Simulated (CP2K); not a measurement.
Runs of CP2K 2026.2 on NiO2. It takes space group C2/m (No. 12, monoclinic). The conventional cell has a = 4.875 Å, b = 2.814 Å, c = 4.802 Å, α = 90.00°, β = 109.55°, γ = 90.00°. Ni (site symmetry 2/m) has 6 O at 1.92 to 1.95 Å as nearest neighbours. Around O (site symmetry m) lie 3 Ni at 1.92 to 1.95 Å. 

```csv
task,level,potentials or basis,cell,smearing,EPS_DEFAULT,NGRIDS,points a segment of the path (NPOINTS),bands added on the path,CUTOFF of the grids,pressure (GPa),moment (μB),largest force (eV/Å)
band structure,TASK,"POTENTIAL_UZH Ni GTH-SCAN-q18, O GTH-SCAN-q6; TZVP-MOLOPT-SR-GTH, TZVP-MOLOPT-SCAN-GTH basis",as given,fermi-dirac 0.05 eV,1.0E-9,4,10,4,850 Ry,-9.4,0.00,(a)
band structure,PBEsol,"GTH_POTENTIALS Ni GTH-PBE-q18; POTENTIAL_UZH O GTH-PBE-q6; TZVP-MOLOPT-SR-GTH, TZVP-MOLOPT-PBE-GTH basis",as given,fermi-dirac 0.01 eV,1.0E-10,4,10,2,600 Ry,-16.1,0.00,1.95
band structure,LDA,"GTH_POTENTIALS Ni GTH-PADE-q18, O GTH-PADE-q6; TZVP-MOLOPT-SR-GTH, TZVP-MOLOPT-PBE-GTH basis",as given,fermi-dirac 0.05 eV,1.0E-9,5,6,6,600 Ry,(c),0.00,2.29
band structure,r2SCAN,"POTENTIAL_UZH Ni GTH-SCAN-q18, O GTH-SCAN-q6; TZVP-MOLOPT-SR-GTH, TZVP-MOLOPT-SCAN-GTH basis",as given,fermi-dirac 0.05 eV,1.0E-10,4,6,2,850 Ry,(b),0.00,2.16
single point,PBEsol,"GTH_POTENTIALS Ni GTH-PBE-q18; POTENTIAL_UZH O GTH-PBE-q6; TZVP-MOLOPT-SR-GTH, TZVP-MOLOPT-PBE-GTH basis","atoms moved at random, drawn with an rms of 0.05 Å",fermi-dirac 0.05 eV,1.0E-10,5,-,-,600 Ry,-19.3,0.00,2.55
```

Alike in all rows: spin collinear, ferromagnetic start; k mesh 11 × 11 × 6.

Task: Estimate the missing entries.

Result: (a) 2.10; (b) -18.4; (c) -23.6.

Caveats: the basis of atomic orbitals isn't converged, which shifts pressures, moduli and gaps; the potentials were made for another functional, which shifts forces and pressure (some runs); forces of over 1 eV/Å show positions far from the minimum, so gaps and moduli don't describe the material at rest (some runs).

Wall-clock times with 3 atoms in the input: LDA band structure, 2.8 min; TASK band structure, 4.4 min; r2SCAN band structure, 5.6 min; PBEsol single point, 7.8 min; PBEsol band structure, 8.2 min. They ran on one thread of Arm Neoverse V1 or Arm Neoverse V2. Launch command of the longest: `OMP_NUM_THREADS=1 cp2k.psmp -i nio2_bands.inp -o nio2_bands.out`. This isn't a like-for-like benchmark. The hosts were shared, so the times are rough.
